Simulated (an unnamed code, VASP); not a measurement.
# CuI (Marshite) in two plane-wave programs

Wanted: the spread between two codes on one cell, functional and k mesh. The cell is taken from a series of runs on this material, whose earlier steps may have relaxed, scaled, displaced or heated it; both programs get it as it stands.

Main program and level: unnamed code; plane waves, with VASP 6.6.1 beside it; RPBE.

## Step 1: The starting structure

It takes space group F-43m (No. 216, cubic). Conventional cell: a = 6.063 Å, b = 6.063 Å, c = 6.063 Å, α = 90.00°, β = 90.00°, γ = 90.00°. Cu has 4 I at 2.63 Å nearest. Nearest to I lie 4 Cu at 2.63 Å. Farther neighbours and most contacts between anions are not listed.

Structure file:

```
Cu I
1.0
     0.00000    3.03150    3.03150
     3.03150    0.00000    3.03150
     3.03150    3.03150    0.00000
Cu I
1 1
Cartesian
  1.5157 1.5157 1.5157
  0.0000 0.0000 0.0000
```

## Step 2: VASP: relaxation of cell and atoms, RPBE

The relaxed volume is the usual yardstick between codes: in a stiff, nearly cubic crystal its relative difference is about their pressure difference at one cell divided by the bulk modulus.

Lines of VASP's logs that name or quote its potential files are left out.

INCAR

```
SYSTEM = CuI
  ALGO = Normal
  EDIFF = 1E-7
  EDIFFG = -0.01
  ENCUT = 600
  GGA = RP
  IBRION = 2
  ISIF = 3
  ISMEAR = -1
  ISPIN = 2
  LASPH = .TRUE.
  LCHARG = .FALSE.
  LMAXMIX = 4
  LORBIT = 11
  LREAL = .FALSE.
  LWAVE = .FALSE.
  MAGMOM = 0.6 0
  NELM = 150
  NSW = 80
  PREC = Accurate
  SIGMA = 0.05
```

POSCAR

```
CuI
1.0
    0.0000000000      3.0315000000      3.0315000000
    3.0315000000      0.0000000000      3.0315000000
    3.0315000000      3.0315000000      0.0000000000
Cu I
1 1
Direct
    0.2500000000      0.2500000000      0.2500000000
    0.0000000000      0.0000000000      0.0000000000
```

KPOINTS

```
k-points
0
G
  8 8 8
  0 0 0
```

PAW data sets: Cu and I (PBE family, release 64).

Started as:

```bash
mpirun -np 1 vasp_std > vasp.out
```

Numbers of over 12 decimals in the logs are rounded to 6 here.

The program printed:

```text
[banner, memory and clock lines left out]
POSCAR found type information on POSCAR CuI
 POSCAR found :  2 types and       2 ions
|                                                                             |
|                                                                             |
|     You enforced a specific xc type in the INCAR file but a different       |
|     [... a line on the potential file left out ...]
|     I HOPE YOU KNOW WHAT YOU ARE DOING!                                     |
|                                                                             |

 LDA part: xc-table for (Slater+PW92), standard interpolation
 POSCAR, INCAR and KPOINTS ok, starting setup
 FFT: planning ... GRIDC
 FFT: planning ... GRID_SOFT
 FFT: planning ... GRID
 WAVECAR not read
 entering main loop
N       E                     dE             d eps       ncg     rms          rms(c)
DAV:   1     0.104245895563E+03    0.10425E+03   -0.80513E+03  1513   0.159E+03
DAV:   2     0.311338797846E+01   -0.10113E+03   -0.94688E+02  1533   0.279E+02
DAV:   3    -0.467700492528E+01   -0.77904E+01   -0.76448E+01  2052   0.847E+01
DAV:   4    -0.493214414061E+01   -0.25514E+00   -0.25487E+00  1621   0.135E+01
DAV:   5    -0.494431114608E+01   -0.12167E-01   -0.12166E-01  2218   0.353E+00    0.635E+00
DAV:   6    -0.493704264056E+01    0.72685E-02   -0.28626E+00  1725   0.489E+01    0.341E+00
DAV:   7    -0.483327021658E+01    0.10377E+00   -0.69495E-01  1749   0.295E+01    0.177E+00
DAV:   8    -0.483584760092E+01   -0.25774E-02   -0.30308E-02  1799   0.155E+00    0.573E-01
DAV:   9    -0.483646918074E+01   -0.62158E-03   -0.61131E-03  1987   0.228E+00    0.115E-01
DAV:  10    -0.483671979431E+01   -0.25061E-03   -0.54037E-04  1857   0.213E-01    0.669E-02
DAV:  11    -0.483695520435E+01   -0.23541E-03   -0.28425E-04  1578   0.132E-01    0.133E-02
DAV:  12    -0.483698644171E+01   -0.31237E-04   -0.33068E-05  1933   0.497E-02    0.987E-03
DAV:  13    -0.483699440863E+01   -0.79669E-05   -0.92593E-06  1608   0.311E-02    0.636E-03
DAV:  14    -0.483699680309E+01   -0.23945E-05   -0.37481E-06  1753   0.179E-02    0.271E-03
DAV:  15    -0.483699714357E+01   -0.34048E-06   -0.26889E-07  1772   0.547E-03    0.666E-04
DAV:  16    -0.483699728136E+01   -0.13780E-06   -0.53084E-08  1254   0.394E-03    0.316E-04
DAV:  17    -0.483699732004E+01   -0.38681E-07   -0.28458E-08  1134   0.170E-03
   1 F= -.48369973E+01 E0= -.48369973E+01  d E =-.483700E+01  mag=    -0.0000
       N       E                     dE             d eps       ncg     rms          rms(c)
DAV:   1    -0.575620902787E+01   -0.91921E+00   -0.16950E+01  1508   0.107E+02    0.689E+00
DAV:   2    -0.504366644388E+01    0.71254E+00   -0.64457E+00  1688   0.996E+01    0.181E+00
DAV:   3    -0.489763302201E+01    0.14603E+00   -0.10210E+00  1578   0.305E+01    0.139E+00
DAV:   4    -0.486444361027E+01    0.33189E-01   -0.14100E-01  2258   0.726E+00    0.418E-01
DAV:   5    -0.486379310075E+01    0.65051E-03   -0.30902E-03  2097   0.994E-01    0.320E-01
DAV:   6    -0.486297829701E+01    0.81480E-03   -0.99911E-04  2052   0.863E-01    0.612E-02
DAV:   7    -0.486299962566E+01   -0.21329E-04   -0.49538E-04  2237   0.455E-01    0.292E-02
DAV:   8    -0.486300652020E+01   -0.68945E-05   -0.79906E-06  2077   0.388E-02    0.186E-02
DAV:   9    -0.486301230925E+01   -0.57891E-05   -0.19305E-05  1524   0.783E-02    0.186E-03
DAV:  10    -0.486301257258E+01   -0.26333E-06   -0.46187E-07  1973   0.113E-02    0.165E-03
DAV:  11    -0.486301276336E+01   -0.19078E-06   -0.50435E-07  1508   0.984E-03    0.171E-03
DAV:  12    -0.486301264123E+01    0.12213E-06   -0.12390E-07  1329   0.123E-02    0.408E-04
DAV:  13    -0.486301263751E+01    0.37203E-08   -0.25492E-08   794   0.138E-03
   2 F= -.48630126E+01 E0= -.48630126E+01  d E =-.260153E-01  mag=    -0.0000
       N       E                     dE             d eps       ncg     rms          rms(c)
DAV:   1    -0.487245594883E+01   -0.94433E-02   -0.15997E-01  1508   0.994E+00    0.745E-01
DAV:   2    -0.486637834794E+01    0.60776E-02   -0.92397E-02  1534   0.963E+00    0.278E-01
DAV:   3    -0.486348907382E+01    0.28893E-02   -0.17121E-02  1518   0.429E+00    0.128E-01
DAV:   4    -0.486320199484E+01    0.28708E-03   -0.10448E-03  1658   0.293E-01    0.446E-02
DAV:   5    -0.486318593237E+01    0.16062E-04   -0.46528E-05  2284   0.174E-01    0.364E-02
DAV:   6    -0.486317888336E+01    0.70490E-05   -0.11180E-05  2222   0.451E-02    0.120E-02
DAV:   7    -0.486317845645E+01    0.42691E-06   -0.27481E-06  2340   0.426E-02    0.251E-03
DAV:   8    -0.486317887910E+01   -0.42265E-06   -0.61757E-07  1528   0.776E-03    0.193E-03
DAV:   9    -0.486317890236E+01   -0.23254E-07   -0.34158E-08  1189   0.272E-03
   3 F= -.48631789E+01 E0= -.48631788E+01  d E =-.261816E-01  mag=     0.0000
[... lines that VASP prints between these steps are left out, but for these:]
 reached required accuracy - stopping structural energy minimisation
```

From OUTCAR (step 2):

```text
 ion  position               nearest neighbor table
   1  0.250  0.250  0.250-   2 2.63   2 2.63   2 2.63   2 2.63
   2  0.000  0.000  0.000-   1 2.63   1 2.63   1 2.63   1 2.63

The overall configuration has the point symmetry T_d .

----------------------------------------------------------------------------------------

  volume of cell :      55.7189

  direct lattice vectors                    reciprocal lattice vectors
     0.000000000  3.031500000  3.031500000    -0.164934851  0.164934851  0.164934851
     3.031500000  0.000000000  3.031500000     0.164934851 -0.164934851  0.164934851
     3.031500000  3.031500000  0.000000000     0.164934851  0.164934851 -0.164934851

 Following reciprocal coordinates:
            Coordinates               Weight
  0.000000  0.000000  0.000000      1.000000
  0.125000  0.000000  0.000000      8.000000
  0.250000  0.000000  0.000000      8.000000
  0.375000  0.000000  0.000000      8.000000
  0.500000  0.000000  0.000000      4.000000
  0.125000  0.125000  0.000000      6.000000
  0.250000  0.125000  0.000000     24.000000
  0.375000  0.125000  0.000000     24.000000
  0.500000  0.125000  0.000000     24.000000
 -0.375000  0.125000  0.000000     24.000000
 -0.250000  0.125000  0.000000     24.000000
 -0.125000  0.125000  0.000000     12.000000
  0.250000  0.250000  0.000000      6.000000
  0.375000  0.250000  0.000000     24.000000
  0.500000  0.250000  0.000000     24.000000
 -0.375000  0.250000  0.000000     24.000000
 -0.250000  0.250000  0.000000     12.000000
[...]
3       0.3511      1.00000
      4       0.5547      1.00000
      5       2.2983      1.00000
      6       2.3504      1.00000
      7       2.6916      1.00000
      8       3.1278      1.00000
      9       3.5487      1.00000
     10       6.6656      0.00000
     11       9.1682      0.00000
     12       9.5119      0.00000
     13       9.6776      0.00000

 k-point    12 :      -0.1250    0.1250    0.0000
  band No.  band energies     occupation
      1      -9.6332      1.00000
      2      -0.1010      1.00000
      3       0.4495      1.00000
      4       0.5507      1.00000
      5       2.3028      1.00000
      6       2.3378      1.00000
      7       3.0833      1.00000
      8       3.4067      1.00000
      9       3.7586      1.00000
     10       6.2716      0.00000
     11       8.6268      0.00000
     12       9.1928      0.00000
     13       9.5646      0.00000

 k-point    13 :       0.2500    0.2500    0.0000
  band No.  band energies     occupation
      1      -9.4982      1.00000
      2      -0.4750      1.00000
      3       0.4551      1.00000
      4       0.4551      1.00000
      5       2.2487      1.00000
      6       2.3690      1.00000
      7       2.9710      1.00000
      8       3.1648      1.00000
      9       3.1648      1.00000
     10       7.0094      0.00000
     11       7.5012      0.00000
     12      10.5955      0.00000
     13      10.5955      0.00000

 k-point    14 :       0.3750    0.2500    0.0000
  band No.  band energies     occupation
      1      -9.3634      1.00000
      2      -0.8299      1.00000
      3       0.3400      1.00000
      4       0.4404      1.00000
      5       2.2499      1.00000
      6       2.3803      1.00000
      7       2.6497      1.00000
      8       2.9784      1.00000
      9       2.9952      1.00000
     10       7.1196      0.00000
     11       7.7135      0.00000
     12      10.2868      0.00000
     13      11.0370      0.00000

 [... further k-points ...]

------------------------ aborting loop because EDIFF is reached ----------------------------------------

  FORCE on cell =-STRESS in cart. coord.  units (eV):
  Direction    XX          YY          ZZ          XY          YZ          ZX
  --------------------------------------------------------------------------------------
  augment    57.09940    57.09940    57.09940    -0.00002    -0.00002    -0.00002
  -------------------------------------------------------------------------------------
  Total       -0.0021114     -0.0021114     -0.0021114      0.0000000      0.0000000     -0.0000000
  in kB       -0.0568562     -0.0568562     -0.0568562      0.0000000      0.0000000     -0.0000000
  external PRESSURE =      -0.0568562 kB  Pullay stress =       0.0000000 kB

 VOLUME and BASIS-vectors are now :
 -----------------------------------------------------------------------------
  energy-cutoff  :      600.00
  volume of cell :       59.50
      direct lattice vectors                 reciprocal lattice vectors
     0.000000000  3.098537630  3.098537630    -0.161366444  0.161366444  0.161366444
     3.098537630 -0.000000000  3.098537630     0.161366444 -0.161366444  0.161366444
     3.098537630  3.098537630  0.000000000     0.161366444  0.161366444 -0.161366444

 POSITION                                       TOTAL-FORCE (eV/Angst)
 -----------------------------------------------------------------------------------
      1.54927      1.54927      1.54927        -0.000000     -0.000000     -0.000000
      0.00000      0.00000      0.00000         0.000000      0.000000      0.000000
 -----------------------------------------------------------------------------------
    total drift:                                0.000001      0.000001      0.000001

  FREE ENERGIE OF THE ION-ELECTRON SYSTEM (eV)
  ---------------------------------------------------
  free  energy   TOTEN  =        -4.8631789024 eV

  energy  without entropy=       -4.8631787245  energy(sigma->0) =       -4.86317881

 reached required accuracy - stopping structural energy minimisation

 total charge
# of ion       s       p       d       tot
------------------------------------------
    1        0.300   0.221   9.343   9.864
    2        1.494   2.765   0.044   4.303
--------------------------------------------------
tot          1.793   2.986   9.388  14.167

 magnetization (x)
# of ion       s       p       d       tot
------------------------------------------
    1        0.000  -0.000   0.000   0.000
    2       -0.000  -0.000  -0.000  -0.000
--------------------------------------------------
tot         -0.000  -0.000   0.000  -0.000

[... 10 further parts left out ...]
```

CONTCAR:

```
CuI
   1.00000000000000
     0.0000000000000000    3.0985376304079781    3.0985376304079781
     3.0985376304079781   -0.0000000000000000    3.0985376304079781
     3.0985376304079781    3.0985376304079781    0.0000000000000000
  Cu              I
     1     1
Direct
     0.2500000000000000    0.2500000000000000    0.2500000000000000
     0.0000000000000000    0.0000000000000000    0.0000000000000000
```

(Part 1 of 2 ends here.)

[Lines on the potential files, build, host, timing and source positions are cut from VASP's logs without a mark.]

[Logs are printed without paths, hosts, clocks, repeated set-up lines and the standing remarks that a program may print on its own settings, such as how far it seeks lower states.]

[Hosts, paths, dates, database ids (printed as entryN), source tags and the programs' standing remarks are cut or masked in the printed files.]

[VASP runs that did not converge can be left out without a line of their own.]
